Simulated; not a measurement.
Computed with an electronic-structure code, DFT PBE, scalar-relativistic, plane waves, PAW. All cells share a 420 eV cutoff and Γ-centred k meshes spaced at most about 0.3 Å⁻¹ (about 0.25 or finer for metals, 2π included). No spin polarisation.

Each guess is relaxed in cell and atoms at zero pressure, on a coarse mesh first where it starts far from rest and then on a converged one. The steps can't lower the symmetry of the start, but it can rise. Energies are static (0 K, no zero-point motion).

Two unrelaxed guesses for ZrSeS:

A.

```
CELL_PARAMETERS angstrom
3.08629 0.00000 0.00000
0.00000 4.65179 0.00000
0.00000 0.00000 5.06153
ATOMIC_POSITIONS crystal
Zr 0.50000 0.00000 0.50000
Se 0.00000 0.50000 0.50000
S 0.50000 0.50000 0.50000
```

B.

```
CELL_PARAMETERS angstrom
-1.63273 3.17690 3.68532
1.63273 -3.17690 3.68532
1.63273 3.17690 -3.68532
ATOMIC_POSITIONS crystal
Zr 0.00000 0.50000 0.50000
Se 0.50000 0.00000 0.50000
S 0.50000 0.50000 0.00000
```

Question: Where do they end, and which end is lower?

Answer: B ends lower, by 0.65 eV/atom. A: Pmmm at 24.2 Å³/atom → Pmmm at 26.3 Å³/atom; B: Immm at 25.5 Å³/atom → Immm at 29.4 Å³/atom. Counting S or Se atoms around Zr (for each partner element, those within 1.25 times its shortest distance or 1.15 times the sum of covalent radii, where it is the nearest in units of that sum or under 1.3; a plus sign parts groups by distance over the sum of covalent radii), the end of A has Zr 2+4 and the end of B has Zr 4. End of A. Conventional cell: a = 3.162 Å, b = 4.843 Å, c = 5.152 Å. Zr has 2 S at 2.42 Å, 2 Zr at 3.16 Å and 4 Se at 3.54 Å; Se is surrounded by 2 S at 2.58 Å; S has 2 Zr at 2.42 Å, 2 Se at 2.58 Å and 2 S at 3.16 Å. End of B. Conventional cell: a = 4.874 Å, b = 5.208 Å, c = 6.959 Å. Zr is surrounded by 2 S at 2.44 Å and 2 Se at 2.60 Å; Se is surrounded by 2 Zr at 2.60 Å; around S lie 2 Zr at 2.44 Å.

Ends held by symmetry can be saddle points. Neither end is the lowest form computed: that has space group P3m1 (No. 156), is reached from a Materials Project cell and lies 0.93 eV/atom below the better end. Weakly bound directions are ill-defined at this level, which has no dispersion term (Immm), and this can change margins and order among such cells. Some types were kept out of the candidates beforehand, so the set may lack a known form.
